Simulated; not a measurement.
Ba$_{2}$N: pressure against volume

A database entry relaxed whole under r2SCAN (R-3m):

```
Ba N
1.0
     2.00348    1.15671    7.65408
    -2.00348    1.15671    7.65408
     0.00000   -2.31342    7.65408
Ba N
2 1
Cartesian
  0.0000 0.0000 6.1666
  0.0000 0.0000 16.7956
  0.0000 0.0000 0.0000
```

The cell was scaled uniformly, its shape held, and the atoms relaxed at each volume with plane-wave PAW DFT (r2SCAN, 500 eV, 10×10×10 Γ-centred mesh, fermi-dirac occupations of width 0.100 eV; no spin, no spin-orbit coupling). One row is withheld.

| volume (Å³/atom) | energy over the lowest (meV/atom) | pressure (GPa) |
| --- | --- | --- |
| 33.347 | 9.9 | 1.45 |
| 34.057 | 4.4 | 0.93 |
| 34.766 | 1.2 | 0.44 |
| 35.476 | 0.0 | 0.03 |
| 36.185 | ? | ? |
| 36.895 | 3.1 | -0.78 |
| 37.604 | 7.1 | -1.11 |

Fit the pressures of the other rows to the third-order Birch-Murnaghan form.

With f = [(V₀/V)^(2/3) − 1]/2 and P = 3B₀f(1 + 2f)^(5/2)[1 + 3(B₀′ − 4)f/2], least squares gives V₀ = 35.49 Å³ an atom, B₀ = 21.1 GPa and B₀′ = 3.2; the rows miss the fit by 0.02 GPa. The slope of the energies differs from these pressures by 0.06 GPa, since they are taken to zero smearing while pressures follow the free energy.

What does the withheld row hold?

The fit gives -0.39 GPa at 36.185 Å³; the run gave -0.40 GPa and 0.7 meV an atom.

Caveats: the shape of the cell was held, so B₀ is an upper bound where the axes differ in stiffness; 0 K, fixed nuclei; the symmetry was kept, and this need not be the phase that is stable at 0 K; one mesh for all volumes; pressure is positive in compression.

Cost: 8 timed runs behind this (inputs of 3 atoms) needed 35 to 81 s of wall time each (median 59 s), on 2 threads of Intel Xeon Platinum 8488C (Sapphire Rapids). Launch command: `dft run input.yaml --threads 2 --pin off --max-ram 5632MiB --backend cpu --events-out ev --progress --plain --runs-dir out`. The hosts were shared, and the program was a development build.
